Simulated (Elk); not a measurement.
The system is LiCl.

```
CELL_PARAMETERS angstrom
0.00000 2.56477 2.56477
2.56477 0.00000 2.56477
2.56477 2.56477 0.00000
ATOMIC_POSITIONS crystal
Cl 0.50000 0.50000 0.50000
Li 0.00000 0.00000 0.00000
```

Base run:

| Item | Value |
| --- | --- |
| Program | Elk 11.2.3 (patched build) |
| Functional | PBE |
| Potentials or basis | APW+lo |
| rgkmax | 8 |
| k mesh | 9 × 9 × 9 |
| Occupations | fermi-dirac, width 0.05 eV |
| Spin | no spin polarisation |

Its results: band gap on the k mesh 6.35 eV, direct.

**Question.** After a change of settings the same cell gave: band gap on the k mesh 8.53 eV, direct. Which change was it?
A. functional from PBE to LDA; muffin-tin radii from Cl 2.2, Li 1.8 bohr to Li 1.8, Cl 2.2 bohr
B. functional from PBE to TB-mBJ
C. functional from PBE to PBEsol

**Answer.** B.

Caveats: this is a model potential without an energy functional, so only levels have meaning (some runs).

Not every run made on this cell is shown here.

Timing: 5 timed runs behind this (inputs of 2 atoms) needed 5.1 to 29 s of wall time each (median 9.7 s), on 2 to 4 threads of AMD EPYC 7R43 (Zen 3) or Arm Neoverse V2. The hosts were shared, so the times are rough.
